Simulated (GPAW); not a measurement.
Crystal: SnTe.

```
CELL_PARAMETERS angstrom
0.00000 3.15085 3.15085
3.15085 0.00000 3.15085
3.15085 3.15085 0.00000
ATOMIC_POSITIONS crystal
Te 0.50000 0.50000 0.50000
Sn 0.00000 0.00000 0.00000
```

| Property | Result |
| --- | --- |
| Program | GPAW 26.7.0 |
| Task | relaxation of cell and atoms |
| Functional | PBEsol |
| Dispersion | D3(BJ) |
| Potentials or basis | PAW data sets generated in the run's folder for this functional |
| Cutoff | 600 eV |
| Basis | pw |
| k mesh | 7 × 7 × 7 |
| Occupations | fermi-dirac, width 0.05 eV |
| Spin | no spin polarisation |

At the start: pressure -2.6 GPa; volume 31.28 Å³/atom.

**Question.** Where does the relaxation end?

**Answer.** Over 4 steps the energy falls by 15.0 meV/atom and the volume is 29.55 Å³/atom (-5.5 %); space group Fm-3m (No. 225, to 0.05 Å).

Step by step:
```tsv
step	energy change (eV)	largest force (eV/Å)	pressure (GPa)	volume (Å³)
1	0.0000	0.0000	-2.64	62.56
2	-0.0103	0.0000	-2.19	61.88
3	-0.0299	0.0000	0.20	58.86
4	-0.0300	0.0000	-0.01	59.09
```

Final structure:
```
Te Sn
1.0
     0.00000    3.09147    3.09147
     3.09147    0.00000    3.09147
     3.09147    3.09147    0.00000
Te Sn
1 1
Direct
  0.50000 0.50000 0.50000
  0.00000 0.00000 0.00000
```

Caveat: the real-space grid changes only in steps as the cell moves.

Cost: the PBEsol+D3(BJ) cell relaxation behind this (2 atoms in its input) needed 61 s on one thread of Arm Neoverse V1. The host was shared with other jobs.
